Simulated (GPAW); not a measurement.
Equation of state of ScIr2 under PBEsol+D3(BJ)

```
CELL_PARAMETERS angstrom
0.00000 3.67400 3.67400
3.67400 0.00000 3.67400
3.67400 3.67400 0.00000
ATOMIC_POSITIONS crystal
Ir 0.12500 0.62500 0.12500
Ir 0.12500 0.12500 0.62500
Ir 0.62500 0.12500 0.12500
Ir 0.12500 0.12500 0.12500
Sc 0.75000 0.75000 0.75000
Sc 0.50000 0.50000 0.50000
```

The cell was scaled at fixed shape and fractions and run with GPAW, PAW data sets generated for this functional, cutoff 600 eV; PBEsol+D3(BJ), k mesh 5 × 5 × 5 on the cell of 6 atoms, fermi-dirac occupations of 0.05 eV, no spin polarisation, no spin-orbit coupling. Energies are those that the program minimises, any entropy of the smearing included. For a metal such a mesh isn't converged to the digits shown.

```csv
V (Å³/atom),energy over the lowest row (meV/atom)
15.5390,7.87
15.8697,0.00
16.2003,?
16.5309,16.45
16.8615,38.44
17.1921,68.29
17.5227,105.11
```

**Question.** Fit the third-order Birch-Murnaghan form, give V0, B0 and B′, and predict the energy left open.

**Answer.** With y = (V0/V)^(2/3), E = E0 + (9 V0 B0/16) [(y - 1)³ B′ + (y - 1)² (6 - 4y)]. Least squares through the rows shown give V0 = 15.9322 Å³/atom, E0 = -0.20 meV, B0 = 254.1 GPa (1 eV/Å³ = 160.218 GPa) and B′ = 4.63, with a largest miss of 0.01 meV. At V = 16.2003 the form with these constants gives 3.27 meV; the run gave 3.26 meV an atom.

Time and hardware: the PBEsol+D3(BJ) equation of state behind this (6 atoms in its input) took 8.2 min on one thread of Arm Neoverse V2. The host was shared with other jobs, which can slow a run.
